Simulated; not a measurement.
# Ga₂P₃H₃O₉: ⁶⁹Ga NMR of the central transition

Cell: a Materials Project structure (computed, not necessarily an observed phase).

Space group P6_3/m (No. 176); a = 8.0647, c = 7.3614 Å, γ = 120.00°.

```
site  Wyckoff  site symmetry       x       y       z
  Ga       4f            3..  0.6667  0.3333  0.0494
   H       6h            m..  0.8392  0.0210  0.2500
   P       6h            m..  0.3106  0.3586  0.2500
 O17       6h            m..  0.5173  0.3866  0.2500
 O21      12i              1  0.7290  0.5662  0.5747
```

One atom of each set is listed.

Method: Kohn–Sham DFT, r2SCAN, plane waves and PAW, scalar-relativistic, 500 eV cutoff, Γ-centred 4×4×4 k-points, Fermi–Dirac smearing 0.02 eV.

⁶⁹Ga has I = 3/2 and Q = 171.0 mb (Pyykkö 2018); at 21.1 T its Larmor frequency is ν₀ = 216.2 MHz. Only the quadrupole interaction is simulated: positions count from each site's isotropic chemical shift, and J coupling is left out, as are shift anisotropy and dipolar coupling, which fast spinning averages.

Simulated pattern of one Ga site (fast magic-angle spinning, Gaussian broadening 0.1 kHz):

```csv
offset (kHz),height
-4.824,0
-4.682,1
-4.540,4
-4.398,4
-4.256,4
-4.114,4
-3.972,5
-3.830,4
-3.688,5
-3.546,5
-3.404,5
-3.262,5
-3.119,5
-2.977,23
-2.835,76
-2.693,46
-2.551,37
-2.409,33
-2.267,31
-2.125,30
-1.983,30
-1.841,30
-1.699,30
-1.557,31
-1.415,32
-1.273,35
-1.131,38
-0.989,45
-0.847,61
-0.704,100
-0.562,12
-0.420,0
```

Task: Which |C_Q| and η does the pattern imply?

Result: The pattern spans 3.98 kHz before broadening and its centre of gravity is at -1.86 kHz, which fixes P_Q; the places of the horns and steps fix η. That gives P_Q = 4.01 MHz, |C_Q| = 4.01 MHz and η = 0.00. The sign of C_Q can't be read from the pattern.

An axis of threefold or higher order runs through Ga, so V_zz lies along it and η is zero.

At this cell the r2SCAN pressure is -5 GPa, so with r2SCAN the cell would shrink if it were relaxed. The entry's cell may itself be off. The largest force is 0.3 eV/Å, so the atoms aren't at the calculated equilibrium and relaxing them would move these values.

Hardware: 1 thread of Intel Xeon Platinum 8259CL CPU @ 2.50GHz (Skylake/Cascade Lake) (x86_64; 44 cores open to the job, memory cap 2.5 GiB, no GPU), a shared host with a load of 0.6 a core. Wall time 2.4 min, CPU time 2.5 min, peak memory 1.9 GiB.
